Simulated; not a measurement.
Input and command of a calculation (plane waves; scalar-relativistic PAW potentials unless the input names others):

```yaml
crystal:
  lattice:
    - [-1.793004498, 1.793004498, 3.4430639357]
    - [1.793004498, -1.793004498, 3.4430639357]
    - [1.793004498, 1.793004498, -3.4430639357]
  atoms:
    - { symbol: Sr, position: [0.0, 0.0, 0.0], spin: 2.0 }
    - { symbol: O, position: [0.3912215161, 0.3912215161, 0.0] }
    - { symbol: O, position: [0.6087784839, 0.6087784839, 0.0] }
basis:
  ecutwfc: 500
kpoints:
  mp_grid: { grid: [10, 10, 10] }
hamiltonian:
  xc: r2scan
scf:
  occupations: { method: gaussian, width: 0.02 }
  max_iter: 60
output:
  forces: true
  eigenvalues: true
  stress: true
```

```bash
dft run input.yaml --threads 1 --pin off --max-ram 2560MiB --backend cpu --events-out ev --progress --plain --runs-dir out
```

Question: What is wrong with this input?

Answer: The program refuses it, because of a moment without spin polarisation (crystal.atoms[0].spin: not typed → 2.0). Without that key it is accepted.

Abridged log:
```
Error: inconsistent input (magnetization.spin_polarized): false but per-atom `spin:`, `per_species`, `initial_magnetization`, `magnetic_field`, or `spin_locking` is set
```